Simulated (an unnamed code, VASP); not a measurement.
**Si54BC54 (start site: B_i (void)) in two plane-wave programs**

Aim: how closely do two programs agree when they are given the same cell, functional and k mesh? The cell is taken from a series of runs on this material, whose earlier steps may have relaxed, scaled, displaced or heated it; both programs get it as it stands.

Main program and level: unnamed code; plane waves, with VASP 6.6.1 beside it; r2SCAN.

### 1. The structure

The cell holds 109 atoms: 54 Si, 54 C and 1 B. Its edges and angles: a = 9.236 Å, b = 9.236 Å, c = 15.108 Å, α = 90.0°, β = 90.0°, γ = 120.0°. It derives from SiC (SiC (P6_3mc)). Nearest the centre at fractional (0.111, 0.222, 0.437): B109 at 0.50 Å, C56 at 1.94 Å, C62 at 1.94 Å, C80 at 1.94 Å, Si5 at 1.98 Å, Si29 at 1.98 Å, Si11 at 1.98 Å, C95 at 2.44 Å. The cell carries charge +1.

### 2. The unnamed code: single point, r2SCAN

The unnamed code runs on its PAW soft_1 files.

With cell and atoms fixed, the geometry can't cause a difference; cores, projectors, grids and the points listed under the comparison can.

Input file input.yaml:

```yaml
crystal:
  checkpoint: "../qp1.relax.run"
  host: checkpoint
total_charge: 1
basis:
  ecutwfc: 500
  xc_grid: 2
hamiltonian:
  xc: r2scan
  pseudopotentials: { kind: paw, paw: { folder: soft_1 } }
kpoints:
  mp_grid: { grid: [2, 2, 2], shift: [0.5, 0.5, 0.5] }
scf:
  occupations: { method: fermi_dirac, width: 0.01 }
  max_iter: 80
output:
  forces: true
  eigenvalues: true
  charged_corrections:
    epsilon: [7.09, 7.09, 7.35]
    static_epsilon: [10.43, 10.43, 10.95]
    defect_position: [0.111111, 0.222222, 0.437048]
  eigenstates: { localisation: true }
  populations: true
  band_densities: [{ bands: [v1, v1] }, { bands: [c1, c1] }]
  write_density: true
  write_potential: true
  volumetric_format: npy
  elf: true
checkpoint:
  read: "../qp1.relax.run"
  write: "../qp1.point.run"
  compress: false
  write_wavefunctions: false
  write_every: 100000
```

Launch:

```bash
$ dft run input.yaml --threads 4 --pin off --max-ram 15073MiB --backend cpu --events-out ev --progress --plain --runs-dir out
```

Numbers of over 12 decimals in the logs are rounded to 6 here.

Log:

```text
crystal.checkpoint: the structure is that of <dir>, a `relax` run, at its step 7: its result, under r2scan at a charge of 1 e; 109 atoms read, 0 with a starting moment; crystal.structure_sha256 for this input is
Engine: dft, aarch64-unknown-linux-gnu
Pseudopotentials: kind: paw
Pseudopotential: Si, paw, valence charge 4, recommended cutoff 500 eV (meta_gga), soft_1/Si.paw
Pseudopotential: C, paw, valence charge 4, recommended cutoff 500 eV (meta_gga), soft_1/C.paw
Pseudopotential: B, paw, valence charge 3, recommended cutoff 500 eV (meta_gga), soft_1/B.paw
Functional definition: r2SCAN
  parameter k0 = 0.174
  parameter k1 = 0.065
  parameter a1 = 4.9479
  exchange = r2scan_x(k0 = k0, k1 = k1, a1 = a1)
  correlation = r2scan_c
Crystal: 109 atoms, lattice volume = 1116.095 Å³
Basis set: ecut = 500 eV, 28399 PW (Γ), exchange–correlation on 144×144×240 points (8 copies of the dense FFT grid, shifted against one another)
Bands: 326, of which v1, the nominal top of the filled ones, is band 217 counted from 1 (216 counted from 0)
Symmetry: 1 space group operations
Space group: P1 (ITA 1), of the structure as read, at distance tolerance 1.0e-4 Å
k-points: 4 of 8 (time reversal used)
Non-local potential: Si, projectors of the file, l = 0: 2, l = 1: 2, l = 2: 1
Non-local potential: C, projectors of the file, l = 0: 2, l = 1: 2, l = 2: 1
Non-local potential: B, projectors of the file, l = 0: 2, l = 1: 2, l = 2: 1
PAW form: soft (Blöchl's): semilocal exchange-correlation on the pseudo side does not see the compensation charge
PAW frozen core: Si, regenerated for the run's functional (the file was generated under x = pbe(κ = 0.804, μ = 0.219515), c = pbe(β = 0.066725))
PAW frozen core: C, regenerated for the run's functional (the file was generated under x = pbe(κ = 0.804, μ = 0.219515), c = pbe(β = 0.066725))
PAW frozen core: B, regenerated for the run's functional (the file was generated under x = pbe(κ = 0.804, μ = 0.219515), c = pbe(β = 0.066725))
PAW one-centre angular grid: Si, 302 points (default); XC on 160 Gauss nodes
PAW one-centre angular grid: C, 302 points (default); XC on 219 of its mesh's 2255 points in the sphere
PAW one-centre angular grid: B, 302 points (default); XC on 223 of its mesh's 2233 points in the sphere
Initial density: read from a saved state, or passed on in memory by an earlier SCF of this step, an earlier step, the calling program or the single point that the run made first
Initial wavefunctions: pseudopotential atomic-orbital guess — the wavefunctions supplied were not used: k-point sampling differs
Functional: x = r2scan, c = r2scan; τ floored in thin density (d = 2e-4 eV/Å³)
iter 1 solved again at ethr=1.72e-5 eV; its pass at ethr=3.10e-3 eV (dr2=7.46e-2 eV) is discarded
SCF iter   1: F=—  HF=-48293.703148 eV  |F-HF|=—  |Δ(HF+E_count)|=         —  Δρ=3.05e-3  dr2=7.21e-2  dr2_τ=4.57e-3  ethr=1.72e-5  ⟨swp⟩=9.0  Hψ=9766  notcnv=0  defer=1
preconditioner: auto → Resta (q_TF=auto, 2.331 Å⁻¹)  ε∞=4.3  [insulator: Δε(μ)=1.151 eV  Ē_g=12.757 eV  σ=0.010 eV  W_gap=1.00  n_scr=244 (ndim 8)  ℏωp=23.2 eV  f_vac=0.000  D(μ)=0.00/eV (n_scr^D=0)  ε∞_Penn≈4.3]
SCF iter   2: F=—  HF=-48293.706417 eV  |F-HF|=—  |Δ(HF+E_count)|=   3.27e-3  Δρ=1.67e-3  dr2=1.77e-2  dr2_τ=5.49e-4  ethr=1.66e-5  ⟨swp⟩=4.8  Hψ=2596  notcnv=0
SCF iter   3: F=—  HF=-48293.711315 eV  |F-HF|=—  |Δ(HF+E_count)|=   4.90e-3  Δρ=3.72e-4  dr2=1.07e-3  dr2_τ=9.19e-5  ethr=4.09e-6  ⟨swp⟩=3.5  Hψ=2611  notcnv=0
SCF iter   4: F=—  HF=-48293.711722 eV  |F-HF|=—  |Δ(HF+E_count)|=   4.06e-4  Δρ=4.49e-5  dr2=1.55e-5  dr2_τ=5.68e-7  ethr=2.48e-7  ⟨swp⟩=2.5  Hψ=2276  notcnv=0
SCF iter   5: F=—  HF=-48293.711237 eV  |F-HF|=—  |Δ(HF+E_count)|=   4.85e-4  Δρ=7.39e-6  dr2=8.91e-7  dr2_τ=5.31e-8  ethr=3.57e-9  ⟨swp⟩=2.0  Hψ=2082  notcnv=0
SCF iter   6: F=-48293.711237 eV  HF=-48293.711237 eV  |F-HF|=1.22e-8  |Δ(HF+E_count)|=   1.53e-7  Δρ=1.85e-6  dr2=4.93e-8  dr2_τ=3.02e-9  ethr=2.30e-11  ⟨swp⟩=15.8  Hψ=10134  notcnv=0
SCF 1 converged in 6 iterations: F = -48293.711237 eV  dr2 = 4.93e-8
  greatest PAW one-centre occupation: 0.663 electrons in one spin orbital (limit 2), on the C atom at site 22 (counted from 0), in its partial waves of l = 0
SCF converged after 6 iterations
Free energy (F): -48293.711237 eV
Harris-Foulkes:  -48293.711237 eV  (|F-HF|=1.22e-8)
Internal energy: -48293.711237 eV  (E = F + TS)
E sigma→0 (E₀):  -48293.711237 eV
Fermi energy:    11.275008 eV
--- Per-component energies (eV) ---
  E_band       = 1406.669194
  E_kinetic    = 7266.387223
  E_local      = -5161.560279  (includes V_loc(G=0)·N_el)
  E_nonlocal   = 2378.275468
  E_hartree    = 1764.151131
  E_xc         = -5502.397128
  E_vxc        = -6393.873035  (∫ρ·V_xc dr)
  E_paw        = -33554.468032  (= ΣΔE_a)
  E_vpaw       = -508.402035  (= ΣTr[D̂ρ^β])
[...]
k-point 3: bands = [... 213 lower, 9.1904, 9.2655, 9.5228, 10.5649, 11.8449, 12.4364, 12.5218, 12.6148, ... 105 higher]
--- Löwdin populations: 109 sites ---
  site symbol       q [e]
     0     Si      2.9254
     1     Si      2.8519
     2     Si      2.9351
     3     Si      2.9290
     4     Si      2.9021
     5     Si      2.9383
     6      C      4.9814
     7      C      4.8536
     8      C      4.9718
     9      C      4.9727
    10      C      4.9753
    11      C      4.9698
    12     Si      2.9234
    13     Si      2.8532
    14     Si      2.9347
    15     Si      2.9371
    16     Si      2.9004
    17     Si      2.9383
    18      C      4.9814
    19      C      4.8518
    20      C      4.9681
    21      C      4.9725
    22      C      4.9758
    23      C      4.9711
[...]
101     Si      2.9375
   102      C      4.9831
   103      C      4.9638
   104      C      4.9680
   105      C      4.9674
   106      C      4.9800
   107      C      4.9710
   108      B      3.2330
  spilling = 0.010385 (of n_electrons = 434.000000)
--- Band densities, each state counted as filled ---
  window                                       electrons  max residual (eV)  cut levels
  bands: [v1, v1]                               2.000000             1.6e-9           0
  bands: [c1, c1]                               2.000000             4.3e-4           0
```

It took 3.3 min on 4 threads of Arm Neoverse V2, shared host; peak memory 8 GiB.

### 3. VASP: single point, r2SCAN

The same cell, functional, mesh and smearing now go to VASP, with its own data sets.

Lines of VASP's logs that name or quote its potential files are left out.

Input file INCAR:

```
SYSTEM = Si54BC54
PREC = Accurate
ENCUT = 580
EDIFF = 1E-06
NELM = 120
ISMEAR = -1
SIGMA = 0.01
LREAL = Auto
ALGO = Normal
METAGGA = R2SCAN
LASPH = .TRUE.
NELECT = 434
NBANDS = 296
LORBIT = 11
LWAVE = .FALSE.
LCHARG = .FALSE.
ISIF = 2
ISYM = 0
GGA_COMPAT = .FALSE.
EFERMI = MIDGAP
LMIXTAU = .TRUE.
KPAR = 4
```

Input file POSCAR:

```
Si54BC54
1.0
    9.2359949282      0.0000000000      0.0000000000
   -4.6179974641      7.9986062370      0.0000000000
    0.0000000000      0.0000000000     15.1078644027
Si C B
54 54 1
Direct
    0.1120950348      0.2216654978      0.8336008466
    0.2286608440      0.1050702096      0.3274774674
    0.2235319861      0.1102619482      0.6690446899
    0.1115666995      0.2221982842      0.1652792815
    0.0045504350      0.0091502948      0.5032780704
[... 2 atom lines left out ...]
    0.2293939126      0.4584454702      0.3274603065
    0.2234843262      0.4458274182      0.6690365402
[... 1 atom line left out ...]
    0.0044511993      0.3294637400      0.5034325947
[... 2 atom lines left out ...]
    0.2223087967      0.7783432078      0.3329971977
[... 2 atom lines left out ...]
    0.9999172820      0.6668860458      0.5019553660
[... 2 atom lines left out ...]
    0.5555377054      0.1115320948      0.3329956939
[... 2 atom lines left out ...]
    0.3338681136      0.0000602992      0.5023203960
[... 2 atom lines left out ...]
    0.5567297313      0.4452428160      0.3322620019
[... 2 atom lines left out ...]
    0.3246160958      0.3293766434      0.5033037037
[... 2 atom lines left out ...]
    0.5556926601      0.7781860854      0.3329898572
[... 2 atom lines left out ...]
    0.3338637492      0.6675630261      0.5023684362
[... 2 atom lines left out ...]
    0.8755161634      0.1045306932      0.3274920802
    0.8880239692      0.1103679235      0.6690208283
[... 1 atom line left out ...]
    0.6663470513      0.9999581845      0.5023414696
[... 2 atom lines left out ...]
    0.8885817819      0.4452469694      0.3323088333
[... 2 atom lines left out ...]
    0.6669916950      0.3339760409      0.5019492622
[... 2 atom lines left out ...]
    0.8886221560      0.7770815207      0.3322545833
[... 2 atom lines left out ...]
    0.6671874949      0.6666763551      0.5018565611
[... 2 atom lines left out ...]
    0.0046656087      0.0098910295      0.3750547021
    0.1119089547      0.2218989684      0.7090807822
    0.2228580980      0.1108861736      0.2062332621
    0.2250106403      0.1089449886      0.5451056715
[... 2 atom lines left out ...]
    0.0048607166      0.3290156935      0.3755872560
[... 1 atom line left out ...]
    0.2229745534      0.4454740148      0.2062076603
    0.2248404172      0.4496906061      0.5453461171
[... 2 atom lines left out ...]
    0.0006808462      0.6675964655      0.3752016273
[... 5 atom lines left out ...]
    0.3341831476      0.9997385096      0.3755624258
[... 5 atom lines left out ...]
    0.3238758300      0.3292693478      0.3749710820
[... 1 atom line left out ...]
    0.5552020483      0.4440630398      0.2082481971
    0.5534039208      0.4428668288      0.5420032202
[... 2 atom lines left out ...]
    0.3344087478      0.6697054493      0.3756035761
[... 5 atom lines left out ...]
    0.6642475770      0.9994864488      0.3756054845
[... 1 atom line left out ...]
    0.8883466295      0.1107983136      0.2062360015
    0.8843405279      0.1089454388      0.5452782413
[... 2 atom lines left out ...]
    0.6662503661      0.3331946742      0.3751973115
[... 1 atom line left out ...]
    0.8895939536      0.4442512657      0.2082654749
    0.8900855907      0.4437823958      0.5418432253
[... 2 atom lines left out ...]
    0.6662678370      0.6676300801      0.3752137525
[... 1 atom line left out ...]
    0.8896957463      0.7785465543      0.2082418596
    0.8909926976      0.7803862143      0.5420566297
[... 1 atom line left out ...]
    0.1113322660      0.2227860384      0.4040372361
```

Input file KPOINTS:

```
Points of the shifted mesh
8
Reciprocal
 0.2500000000  0.2500000000  0.2500000000 1
 0.2500000000  0.2500000000  0.7500000000 1
 0.2500000000  0.7500000000  0.2500000000 1
 0.2500000000  0.7500000000  0.7500000000 1
 0.7500000000  0.2500000000  0.2500000000 1
 0.7500000000  0.2500000000  0.7500000000 1
 0.7500000000  0.7500000000  0.2500000000 1
 0.7500000000  0.7500000000  0.7500000000 1
```

Potentials, in the order of the species: Si, C and B (PBE family, release 64).

Launch:

```bash
$ mpirun -np 8 vasp_std
```

Log:

```text
[banner, memory and clock lines left out]
running    8 mpi-ranks, on    1 nodes
[...]
|                                                                             |
|           W    W    AA    RRRRR   N    N  II  N    N   GGGG   !!!           |
|           W    W   A  A   R    R  NN   N  II  NN   N  G    G  !!!           |
|           W    W  A    A  R    R  N N  N  II  N N  N  G       !!!           |
|           W WW W  AAAAAA  RRRRR   N  N N  II  N  N N  G  GGG   !            |
|           WW  WW  A    A  R   R   N   NN  II  N   NN  G    G                |
|           W    W  A    A  R    R  N    N  II  N    N   GGGG   !!!           |
|                                                                             |
|     For optimal performance we recommend to set                             |
|       NCORE = 2 up to number-of-cores-per-socket                            |
|     NCORE specifies how many cores store one orbital (NPAR=cpu/NCORE).      |
|     This setting can greatly improve the performance of VASP for DFT.       |
[...]
DAV:   5    -0.121620151465E+04   -0.10486E+00   -0.10466E+00  5768   0.164E+00BRMIX: very serious problems
 the old and the new charge density differ
 old charge density:   435.00000 new  434.00000
BRMIX: very serious problems
 the old and the new charge density differ
 old charge density:   435.00000 new  434.00000
BRMIX: very serious problems
 the old and the new charge density differ
 old charge density:   435.00000 new  434.00000
BRMIX: very serious problems
 the old and the new charge density differ
 old charge density:   435.00000 new  434.00000
    0.676E+01
DAV:   6    -0.111354874779E+04    0.10265E+03   -0.29392E+02  5440   0.233E+01    0.376E+01
DAV:   7    -0.105367845792E+04    0.59870E+02   -0.20972E+01  5784   0.824E+00    0.150E+01
DAV:   8    -0.110798962068E+04   -0.54311E+02   -0.14369E+01  4928   0.772E+00    0.108E+01
DAV:   9    -0.108028039190E+04    0.27709E+02   -0.41395E+00  5040   0.430E+00    0.503E+00
[...]
DAV:  24    -0.105500220893E+04   -0.19850E-04   -0.53204E-06  4992   0.569E-03    0.876E-03
DAV:  25    -0.105500221013E+04   -0.12012E-05   -0.17230E-06  3264   0.345E-03    0.593E-03
DAV:  26    -0.105500221040E+04   -0.26952E-06   -0.55899E-07  2752   0.158E-03
   1 F= -.10550022E+04 E0= -.10550022E+04  d E =0.000000E+00
```

OUTCAR, selected parts (step 3):

```text
  FREE ENERGIE OF THE ION-ELECTRON SYSTEM (eV)
  ---------------------------------------------------
  free  energy   TOTEN  =     -1055.0022104008 eV

  energy  without entropy=    -1055.0022104008  energy(sigma->0) =    -1055.00221040
```

The run ends at a pressure of -1.43 GPa, with forces up to 0.18 eV/Å.

### 4. Side by side

Known differences besides the potentials themselves: VASP keeps PBE cores, the unnamed code makes them for the functional; the cutoff is 500 eV in the unnamed code and 580 eV in VASP (PREC = Accurate, projectors in real space). Total energies have different zeros and are not compared.

Compared:

| quantity | unnamed code | VASP | difference |
| --- | --- | --- | --- |
| gap on the k mesh (eV) | 1.147 | 1.153 | -0.007 |

Forces on 7 of the 109 atoms, those with the largest forces and the largest differences (eV/Å; atoms numbered as in POSCAR):

| atom | unnamed code x, y, z | VASP x, y, z |
| --- | --- | --- |
| Si53 | 0.099, -0.057, 0.070 | 0.095, -0.057, 0.072 |
| C56 | -0.003, 0.158, 0.100 | -0.003, 0.137, 0.101 |
| C62 | 0.172, -0.095, -0.059 | 0.151, -0.084, -0.059 |
| C80 | -0.119, -0.081, 0.119 | -0.099, -0.071, 0.120 |
| C83 | 0.000, 0.155, -0.058 | 0.005, 0.156, -0.056 |
| C104 | 0.081, -0.051, -0.065 | 0.076, -0.050, -0.058 |
| C107 | -0.137, -0.073, -0.073 | -0.137, -0.081, -0.071 |

The forces differ by 3.1 meV/Å r.m.s., which is 7.1 % of the r.m.s. force of 0.044 eV/Å (both taken over all components). A gap on the mesh is an upper bound, since the band edges may lie between its points. The cell carries a charge of +1 e against a uniform background, so its pressure also hangs on how the neutralising background is counted, and in a defect's cell a gap may be the spacing between its levels.

### 5. Summary of results

| Item | Value |
| --- | --- |
| r.m.s. force difference (single point, r2SCAN) | 3.1 meV/Å |

What this shows: The r.m.s. force difference is 3.1 meV/Å (single point, r2SCAN), within the 12 meV/Å picked in this series as the mark of a large difference. How closely two codes agree says nothing of how well the functional describes the real material.

[Lines on the potential files, build, host, timing and source positions are cut from VASP's logs without a mark.]

[Logs are printed without paths, hosts, clocks, repeated set-up lines and the standing remarks that a program may print on its own settings, such as how far it seeks lower states.]

[Hosts, paths, dates, database ids (printed as entryN), source tags and the programs' standing remarks are cut or masked in the printed files.]

[VASP runs that did not converge can be left out without a line of their own.]
